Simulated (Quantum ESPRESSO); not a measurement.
**Ti2Pd under changes of volume**

One of the cells (15.999 Å³/atom); the others are scaled copies at fixed shape and fractional positions:

```
Pd Ti
1.0
    -1.54500    1.54500    5.02700
     1.54500   -1.54500    5.02700
     1.54500    1.54500   -5.02700
Pd Ti
1 2
Direct
  0.00000 0.00000 0.00000
  0.66000 0.66000 0.00000
  0.34000 0.34000 0.00000
```

* Program: Quantum ESPRESSO 7.5
* Functional: LDA
* Potentials or basis: GBRV 1.5 LDA
* Cutoff: 612 eV
* Density cutoff: 4898 eV
* k mesh: 12 × 12 × 12
* Occupations: fermi-dirac, width 0.05 eV
* Spin: no spin polarisation

```tsv
volume (Å³/atom)	energy over the lowest point (meV/atom)	pressure (GPa)
15.039	0.00	1.5
15.359	?	?
15.679	7.51	-5.3
15.999	20.69	-8.1
16.319	39.27	-10.7
16.639	62.69	-13.0
16.959	90.42	-15.0
```

Task: What does the run at 15.359 Å³/atom give?

Result: Energy over the lowest point 0.38 meV/atom; pressure -2.1 GPa.

Worked out: A Birch-Murnaghan fit of order 3 (a polynomial in V^(-2/3)) to the other rows has its minimum at 15.18 Å³/atom with B0 = V·E''(V) = 171 GPa and B' = 4.3 at fixed shape and positions, which overstates the stiffness. It gives 0.37 meV/atom at 15.359 Å³/atom, against the run's 0.38, and -dE/dV = -1.9 GPa, against -2.1.

Energies are extrapolated to zero smearing.

Run times: 7 timed runs behind this (LDA single point; inputs of 3 atoms) took 3.9 to 4.8 min of wall time each (median 4.6 min), on 2 MPI ranks of Intel Xeon Platinum 8259CL (Skylake/Cascade Lake). Launch command: `OMP_NUM_THREADS=1 mpirun -n 2 pw.x -nk 2 -in pw.in > pw.out`. The hosts were shared with other jobs, which can slow a run.
